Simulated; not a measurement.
# Ta2Se: the cost of one run

Computed with an electronic-structure code (DFT PBE, scalar-relativistic, plane waves, PAW, unless a step's input says otherwise).

2 further runs of the same task are left out: 2 that didn't finish. Runs told in other sessions of the task aren't counted.

**1. Starting point**

Symmetry: P4/nmm, No. 129, tetragonal system. The conventional cell has a = 3.392 Å, b = 3.392 Å, c = 10.536 Å, α = 90.00°, β = 90.00°, γ = 90.00°. Around Ta (site symmetry 4mm) lie 4 Se at 2.70 Å and 4 Ta at 2.90 Å. Ta (site symmetry 4mm) has 9 Ta at 2.84 to 3.15 Å and 1 Se at 2.87 Å in its first shell of neighbours. Around Se (site symmetry 4mm) lie 5 Ta at 2.70 to 2.87 Å.

Structure file:

```cif
data_structure
_symmetry_space_group_name_H-M 'P4/nmm:1'
_symmetry_Int_Tables_number 129
_cell_length_a 3.3920
_cell_length_b 3.3920
_cell_length_c 10.5363
_cell_angle_alpha 90.000
_cell_angle_beta 90.000
_cell_angle_gamma 90.000
_cell_volume 121.23
loop_
_atom_site_label
_atom_site_type_symbol
_atom_site_symmetry_multiplicity
_atom_site_Wyckoff_symbol
_atom_site_fract_x
_atom_site_fract_y
_atom_site_fract_z
_atom_site_occupancy
Ta1 Ta 2 c 0.50000 0.00000 0.77294 1
Ta2 Ta 2 c 0.50000 0.00000 0.07206 1
Se1 Se 2 c 0.50000 0.00000 0.34454 1
```

This cell comes from an earlier session at PBE: 20.204 Å³/atom at 0.00 GPa, on a 8×8×4 mesh.

The changes: atom 2 (Ta) moved 0.05 Å along y; atom 2 (Ta) moved 0.08 Å along x; strain e4 = +0.03, atoms carried along; strain e4 = +0.02, atoms carried along; all atoms moved at random (σ = 0.03 Å), cell strained at random (1 %); all atoms moved at random (σ = 0.06 Å), cell strained at random (1 %).

**2. Atom 2 (Ta) moved 0.05 Å along y**

The input, input.yaml:

```yaml
crystal:
  lattice:
    - [3.3919701164, 0.0, 0.0]
    - [0.0, 3.3919701164, 0.0]
    - [0.0, 0.0, 10.5363222959]
  atoms:
    - { symbol: Ta, position: [0.5, 0.0, 0.7729447689], spin: 0.05 }
    - { symbol: Ta, position: [0.0, 0.5147406959, 0.2270552311], spin: 0.05 }
    - { symbol: Ta, position: [0.5, 0.0, 0.0720615927], spin: 0.05 }
    - { symbol: Ta, position: [0.0, 0.5, 0.9279384073], spin: 0.05 }
    - { symbol: Se, position: [0.5, 0.0, 0.3445440943] }
    - { symbol: Se, position: [0.0, 0.5, 0.6554559057] }
basis:
  ecutwfc: 420
  ecutrho_ratio: 4
kpoints:
  mp_grid: { grid: [8, 8, 4] }
hamiltonian:
  xc: pbe
scf:
  occupations: { method: gaussian, width: 0.05 }
  lower_state_search: "off"
output:
  forces: true
  stress: true
  eigenvalues: true
  populations: true
  write_density: true
  write_potential: true
  elf: true
  volumetric_format: npy
magnetization:
  spin_polarized: true
checkpoint:
  read: start.run
  write: ck
  compress: false
  write_wavefunctions: false
  write_every: 100000
```

start.run holds the converged state of the cell before the atoms were moved.

Started as:

```sh
dft run input.yaml --threads 4 --pin off --max-ram 7168MiB --backend cpu --events-out ev --progress --plain --runs-dir out
```

**Question.** How long does this run take on 4 threads of Arm Neoverse V2, shared host, and how much memory does it need?

About 26 s, with a peak of 0.94 GiB.
